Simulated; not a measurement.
Wanted: the native input for a run.

| Item | Value |
| --- | --- |
| Task | relaxation of cell and atoms |
| Functional | PBEsol |
| Potentials or basis | built-in PAW |
| Cutoff | 420 eV (not typed: the program's choice for these potentials) |
| k mesh | 8 × 8 × 8 |
| Occupations | fermi-dirac, width 0.05 eV |
| Spin | collinear spin, ferromagnetic start |
| Starting moments | [3.0, 3.0, 3.0, 3.0, 0.0, 0.0] μB |
| Target pressure (GPa) | 0 |

Fe2B:

```
Fe B
1.0
    -2.54950    2.54950    2.12000
     2.54950   -2.54950    2.12000
     2.54950    2.54950   -2.12000
Fe B
4 2
Direct
  0.66700 0.83300 0.50000
  0.83300 0.33300 0.16600
  0.33300 0.16700 0.50000
  0.16700 0.66700 0.83400
  0.25000 0.25000 0.00000
  0.75000 0.75000 0.00000
```

One way to write it, as run:

input.yaml

```yaml
crystal:
  lattice:
    - [-2.5495, 2.5495, 2.12]
    - [2.5495, -2.5495, 2.12]
    - [2.5495, 2.5495, -2.12]
  atoms:
    - { symbol: Fe, position: [0.667, 0.833, 0.5], spin: 3.0 }
    - { symbol: Fe, position: [0.833, 0.333, 0.166], spin: 3.0 }
    - { symbol: Fe, position: [0.333, 0.167, 0.5], spin: 3.0 }
    - { symbol: Fe, position: [0.167, 0.667, 0.834], spin: 3.0 }
    - { symbol: B, position: [0.25, 0.25, 0.0] }
    - { symbol: B, position: [0.75, 0.75, 0.0] }
hamiltonian:
  xc: pbesol
  pseudopotentials: { kind: paw }
magnetization:
  spin_polarized: true
kpoints:
  mp_grid: { grid: [8, 8, 8] }
scf:
  occupations: { method: fermi_dirac, width: 0.05 }
output:
  forces: true
  stress: true
  eigenvalues: true
  write_density: true
  write_potential: true
  elf: true
  volumetric_format: npy
relax:
  f_tol: 0.01
  max_steps: 40
  cell: { stress_tol: 0.05 }
```

Potentials or basis: built-in PAW.

The run is started by

```sh
$ dft run input.yaml --threads 2 --pin off --max-ram 5632MiB --backend cpu --events-out ev --progress --plain --runs-dir out
```

Results of the run:

* Relaxed volume: 8.60 Å³/atom
* Relaxed cell: a = 4.091 Å, b = 4.091 Å, c = 4.091 Å, α = 104.94°, β = 104.94°, γ = 118.96°
* Space group after relaxing (to 0.05 Å): I4/mcm (No. 140)
* Energy gained by relaxing: 27.4 meV/atom
* Ionic steps: 8
* Pressure after relaxing: 0.0 GPa
* Band gap on the k mesh: none (metal or under the smearing width)
* Net moment: 6.49 μB per cell
* Absolute moment: 7.17 μB per cell
* Site moments: Fe +1.65; B -0.10 μB

Caveat: the plane-wave basis is chosen anew once the cell has moved, so the energies of steps on either side of that aren't comparable; the PAW data sets come from PBE, with cores solved anew for the run's functional, which leaves a small shift of forces and pressure.

It took 83 s on 2 threads of Intel(R) Xeon(R) Platinum 8259CL CPU @ 2.50GHz (Skylake/Cascade Lake), with other jobs on the host, peak memory 0.61 GiB.
